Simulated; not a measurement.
What DFT gives for TiAs

```
CELL_PARAMETERS angstrom
1.81894 3.15049 0.00000
-1.81894 3.15049 0.00000
0.00000 0.00000 12.25916
ATOMIC_POSITIONS crystal
As 0.00000 0.00000 0.00000
As 0.00000 0.00000 0.50000
As 0.33330 0.33340 0.75000
As 0.66660 0.66670 0.25000
Ti 0.33330 0.33340 0.12500
Ti 0.66660 0.66670 0.62500
Ti 0.33330 0.33340 0.37500
Ti 0.66670 0.66670 0.87500
```

Level: PBE, no spin polarisation; 420 eV; 11×11×3 Γ-centred mesh; fermi-dirac occupations (width 0.1 eV); the program, fixed geometry.

Q: Describe some of the short contacts.

A: As–Ti at 2.60 Å: least valence density 0.32 e/Å³ and ELF 0.23 there. Ti–Ti at 3.06 Å: least valence density 0.19 e/Å³ and ELF 0.32 there. These are pseudo-fields; inside the PAW spheres they differ from the all-electron ones.

Q: Where is the largest force?

A: The largest is on Ti5 (and as large on other atoms): 0.91 eV/Å, components (0.00, 0.00, -0.91). It makes 126° with the line to a nearest neighbour, As4 at 2.60 Å.

Q: Give the Bader charges.

A: Bader charges in e: Ti +1.34, As -1.38 to -1.30. In the mean Ti gives up most and As takes most.

Q: Is there a gap?

A: It is a metal, with about 4.9 states/eV a cell as the mean within 0.25 eV of the Fermi level, mostly Ti d (90 %).

Q: What does the stress say?

A: The pressure is -0.1 GPa (compression positive), so with the atoms held at these fractions the cell is close to zero pressure; the forces are large, so a full relaxation may end otherwise.

Origin: a database entry at a rescaled volume. Caveats: many states at the Fermi level without spin polarisation, so a magnetic state may lie lower.

The run behind this (8 atoms in its input) took 82 s on one thread (processor not recorded). The program was a development build.
